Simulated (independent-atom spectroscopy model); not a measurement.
## Microprobe k-ratios of CaPtO₃

Material: CaPtO₃, density 8.271 g/cm³ (from a cell in the Crystallography Open Database). Simulated microprobe data: single-scattering Monte Carlo (8000 tracks, Dirac elastic cross sections, Joy-Luo stopping), k-ratios against notional pure-element standards, absorption on the way out, no fluorescence or Coster-Kronig feeding. H to Be give no line. Absorption of lines under 1 keV comes from tables that are poor there, so their k-ratios are uncertain by tens of per cent; lines near an edge of the matrix are ill-defined too.

Input settings:

```yaml
task: "epma"
elements: ["Ca", "Pt", "O"]
counts: [1, 1, 3]
density: 8.271   # g/cm^3
beam_energy: 15.0   # keV
take_off_angle: 52.5   # deg
```

Beam 15 keV at normal incidence, take-off angle 52.5°.

| line | mass share (%) | k-ratio | k / mass fraction | escaping fraction | mean depth (nm) |
| --- | --- | --- | --- | --- | --- |
| Ca Kα | 14.2 | 0.146 | 1.03 | 0.83 | 190 |
| Pt Mα | 68.9 | 0.608 | 0.88 | 0.82 | 210 |
| O Kα | 17.0 | 0.0664 | 0.39 | 0.21 | 230 |

Run: 0.67 s of CPU time on 1 thread of Intel(R) Xeon(R) Processor @ 2.60GHz (shared host), peak memory 0.87 GiB. The time includes the standards where they had not yet been cached.
